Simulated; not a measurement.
CuO under changes of volume

One of the cells (9.482 Å³/atom); the others are scaled copies at fixed shape and fractional positions:

```xyz
4
Lattice="0.0000 -2.1166 -2.1166 -2.1166 0.0000 -2.1166 2.1166 2.1166 -4.2331" Properties=species:S:1:pos:R:3 pbc="T T T"
Cu    0.0233   -0.0336   -4.1419
Cu    0.0233    2.0829   -6.2584
O    -0.0233    0.0336   -6.4409
O    -0.0233    0.0336   -2.2078
```

The cell comes from a database or a generator and needn't be the stable form of this composition.

```yaml
Program: an electronic-structure code
Functional: PBE
Potentials_or_basis: NC
Cutoff: "1252 eV (not typed: the program's choice for these potentials)"
k_mesh: 10 × 10 × 6
Occupations: fermi-dirac, width 0.05 eV
Spin: no spin polarisation
```

```csv
volume (Å³/atom),energy over the lowest point (meV/atom),pressure (GPa),largest force (eV/Å)
8.913,47.05,19.5,1.570
9.103,27.21,14.3,1.439
9.292,?,?,?
9.482,4.29,5.5,1.202
9.671,0.07,1.8,1.095
9.861,0.00,-1.5,0.996
10.051,3.66,-4.5,0.903
```

Question: What does the run at 9.292 Å³/atom give?

Answer: Energy over the lowest point 13.15 meV/atom; pressure 9.7 GPa; largest force 1.316 eV/Å.

Worked out: A Birch-Murnaghan fit of order 3 (a polynomial in V^(-2/3)) to the other rows has its minimum at 9.77 Å³/atom with B0 = V·E''(V) = 171 GPa and B' = 4.5 at fixed shape and positions, which overstates the stiffness. It gives 13.20 meV/atom at 9.292 Å³/atom, against the run's 13.15, and -dE/dV = 9.6 GPa, against 9.7.

Energies are extrapolated to zero smearing.

Caveats: the run has no spin polarisation; forces of over 1 eV/Å show positions far from the minimum, so gaps and moduli don't describe the material at rest (some runs).

Run times: 7 timed runs behind this (PBE single point; inputs of 4 atoms) needed 49 to 75 s of wall time each (median 53 s), on 2 threads of Arm Neoverse V2. Launch command: `dft run input.yaml --threads 2 --pin off --max-ram 5632MiB --backend cpu --events-out ev --progress --plain --runs-dir out`. The hosts were shared, and the program was a development build.
